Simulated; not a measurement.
Calculated In-113 nuclear quadrupole resonance for ZnIn₂S₄

Cell: a Materials Project structure (computed, not necessarily an observed phase), atoms as given.

Space group P6_3mc (No. 186); a = 3.9248, c = 25.3096 Å, γ = 120.00°.

| site | Wyckoff | site symmetry | x | y | z |
| --- | --- | --- | --- | --- | --- |
| Zn | 2a | 3m. | 0.0000 | 0.0000 | 0.4119 |
| In3 | 2b | 3m. | 0.3333 | 0.6667 | 0.0974 |
| In5 | 2b | 3m. | 0.6667 | 0.3333 | 0.2556 |
| S7 | 2b | 3m. | 0.6667 | 0.3333 | 0.4317 |
| S9 | 2b | 3m. | 0.3333 | 0.6667 | 0.1944 |
| S10 | 2a | 3m. | 0.0000 | 0.0000 | 0.3051 |
| S11 | 2a | 3m. | 0.0000 | 0.0000 | 0.5545 |

One atom of each set is listed.

Method: Kohn–Sham DFT, PBE, plane waves and PAW, scalar-relativistic, 420 eV cutoff, Γ-centred 8×8×2 k-points, Fermi–Dirac smearing 0.02 eV.

In-113: I = 9/2, Q = 761.0 mb (year-2017 value). Static lattice, zero field.

(1) At which frequencies do the In-113 NQR lines lie?

(2) And for 115In (I = 9/2, Q = 772.0 mb) on In5?

Results:

(1) For I = 9/2 and η = 0 the lines are |C_Q|/24 times 1, 2, 3 and 4; η shifts the lowest up most.

```
site  atoms  V_zz (10²¹ V/m²)  C_Q (MHz)     η  line frequencies (MHz)
 In3      2             -4.46      -82.1  0.00  3.42, 6.84, 10.3, 13.7
 In5      2              5.29       97.3  0.00  4.05, 8.11, 12.2, 16.2
```

(2) C_Q scales with Q to 98.7 MHz, with lines at 4.11, 8.22, 12.3, 16.4 MHz.

An axis of threefold or higher order runs through In3 and In5, so V_zz lies along it and η is zero.

Without spin–orbit coupling (the program notes it for In) the gradients can shift by some per cent, and by up to a factor of two, as the program warns. With a gap of 0.12 eV under a smearing of 0.02 eV the band edges are partly filled, so small gradients can hang on the smearing and the k-mesh.

The run took 63 s of wall time (63 s of CPU time) and 0.73 GiB at its peak, on 1 thread of Arm Neoverse V2 (aarch64; 8 cores open to the job, memory cap 2.5 GiB, no GPU), a shared host with a load of 0.8 a core.
